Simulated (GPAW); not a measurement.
GeSe, 8 atoms in the cell. The structure is orthorhombic, space group Pnma (No. 62). The conventional cell has a = 10.790 Å, b = 3.820 Å, c = 4.380 Å, α = 90.00°, β = 90.00°, γ = 90.00°. Around Se (site symmetry m) lie 3 Ge at 2.54 to 2.58 Å. Ge (site symmetry m) is surrounded by 3 Se at 2.54 to 2.58 Å. 

| Item | Value |
| --- | --- |
| Program | GPAW 26.7.0 |
| Task | equation of state |
| Functional | optB88-vdW |
| Potentials or basis | GPAW PAW data sets (gpaw-data 1.2.1) |
| Cutoff | 600 eV |
| Basis | pw |
| k mesh | 2 × 4 × 4 |
| Occupations | fermi-dirac, width 0.05 eV |
| Spin | no spin polarisation |
| Maxiter | 150 |
| older calculator (legacy_gpaw) | yes |
| Eos scales | [0.94, 0.96, 0.98, 1.0, 1.02, 1.04, 1.06] |

Potentials or basis: GPAW PAW data sets (gpaw-data 1.2.1), pw.

The run is started by

```console
$ OMP_NUM_THREADS=1 python run.py
```

Hardware: 1 thread of AMD EPYC 7B13 (Zen 3), with other jobs on the host.

Task: How long does it take, and how much memory?

Result: Wall time 7.2 min on 1 thread of AMD EPYC 7B13 (Zen 3), on a shared host, peak memory 0.4 GiB. Counts: scf iterations 84.
